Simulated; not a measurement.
Hg: strain energy, fitted

Hg, R-3m, a = 4.088 Å, c = 6.029 Å. The program: PBE, PAW, 420 eV, Γ-centred 10×10×14 mesh on 2 atoms, Gaussian smearing 0.10 eV; no spin polarisation. Series: strain along c alone, the other axes held, atoms fixed by symmetry; x is the strain in per cent. The axes a, b, c are those of the computed cell (4.662, 4.086, 3.100 Å), along [2 1 -2], [0 1 0], [2 1 1] of the cell named above. y is the free energy over the unstrained cell, V0 = 29.086 Å³/atom.

```tsv
x (%)	y (meV/atom)
-3.0	4.62
-2.0	?
-1.0	0.90
0.0	0.00
1.0	-0.22
2.0	0.20
3.0	1.04
```

Q: Fit y = c2 x² + c3 x³ to the other rows, turn c2 into a modulus, and predict the missing energy.

A: Least squares on the rows shown. y = 0.3036 x² − 0.06948 x³. In eV per unit strain² c2 is 3.036; this is C33 with relaxed ions (E = ½ C33 V0 ε²): 2 × 3.036 × 160.2 / (29.086) = 33 GPa. The unstrained cell keeps some stress along the strain, worth a slope of -0.55 meV/atom per %, which the form leaves out. With a term in x⁴ added, the coefficient of x² becomes 0.1464, 52 % less, which shows how far this figure hangs on the form. At x = -2.0 the fit asked for gives 1.77 meV/atom. The run gave 2.42 meV/atom, so the fit is 0.65 meV/atom too low, within twice the rms miss on the fitted rows (0.38 meV/atom): the form describes this series only roughly.

Spin–orbit coupling is left out, which can shift energies with elements as heavy as these.

Run times: 7 of the runs behind this (PBE single point; inputs of 2 atoms) took 22 to 31 s of wall time each (median 24 s), on one thread (processor not recorded). Launch command of the longest: `dft run input.yaml --threads 1 --pin off --max-ram 1331MiB --backend cpu --events-out ev --progress --plain --runs-dir out`. The program was a development build.
